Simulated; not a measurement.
Mo: the effect of functional

Crystal: Mo.

```
CELL_PARAMETERS angstrom
-1.58381 1.58381 1.58381
1.58381 -1.58381 1.58381
1.58381 1.58381 -1.58381
ATOMIC_POSITIONS crystal
Mo 0.00000 0.00000 0.00000
```

Alike in all runs:

- Program: an electronic-structure code
- Task: band structure
- Potentials or basis: all-electron LAPW, scalar-relativistic
- Basis error allowed: 0.001 eV/atom
- k mesh: 12 × 12 × 12
- Occupations: fermi-dirac, width 0.05 eV
- Spin: no spin polarisation

```tsv
functional	cutoff	pressure (GPa)
PBEsol	249 eV (chosen from the basis error)	-9.6
LDA	248 eV (chosen from the basis error)	-14.1
r2SCAN	249 eV (chosen from the basis error)	?
PBE	249 eV (chosen from the basis error)	-1.9
```

Task: What does the run with functional r2SCAN give?

Result: Pressure -4.5 GPa.

Timing: 4 timed runs behind this took 16 to 20 s of wall time each, on one thread of Intel Xeon at 2.5 GHz (Skylake/Cascade Lake). The hosts were shared, and the program was a development build.
